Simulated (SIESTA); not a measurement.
VClO:

```
CELL_PARAMETERS angstrom
3.30000 0.00000 0.00000
0.00000 3.78000 0.00000
0.00000 0.00000 7.91000
ATOMIC_POSITIONS crystal
V 0.50000 0.00000 0.88520
V 0.00000 0.50000 0.11480
Cl 0.00000 0.00000 0.67210
Cl 0.50000 0.50000 0.32790
O 0.00000 0.00000 0.04580
O 0.50000 0.50000 0.95420
```

Base run:

```yaml
Program: SIESTA 5.4.2
Functional: LDA
Potentials_or_basis: PseudoDojo 0.4 standard (LDA files)
Basis: DZP (energy shift 0.003 Ry; two zetas on semicore shells)
Grid_cutoff: 800 Ry
Energy_shift: 0.003 Ry
k_mesh: 8 × 7 × 4
Occupations: fermi-dirac, width 0.05 eV
Spin: collinear spin, ferromagnetic start
Starting_moments: "[2.0, 2.0, 0.0, 0.0, 0.0, 0.0] μB"
```

Its results: band gap on the k mesh none (metal or under the smearing width); pressure -5.2 GPa; net moment 4.00 μB per cell; site moments V +2.06; Cl -0.02; O -0.04 μB; largest force 0.387 eV/Å.

Question: The run is repeated on the same cell with these changes: functional from LDA to BLYP; potentials or basis from PseudoDojo 0.4 standard (LDA files) to PseudoDojo 0.4 standard (PBE files). What comes out?

Answer: Band gap on the k mesh none (metal or under the smearing width); pressure 7.5 GPa; net moment 4.00 μB per cell; site moments V +2.05; Cl -0.01; O -0.04 μB; largest force 0.500 eV/Å.

Caveats: the basis of atomic orbitals isn't converged, which shifts pressures, moduli and gaps; semilocal functionals often make such compounds metallic where correlation or magnetic order opens a gap, which also shifts bond lengths; the potentials were made for another functional, which shifts forces and pressure (some runs).

Not every run made on this cell is shown here.

Wall times with 6 atoms in the input: LDA band structure, 2.9 min on one thread of Arm Neoverse V1; BLYP band structure, 6.4 min on one thread of Intel Xeon Platinum 8375C (Ice Lake). Launch command of the longer: `siesta < VClO.fdf > VClO.out 2>&1`. Each time covers all that its run computed. The hosts were shared with other jobs, which can slow a run.
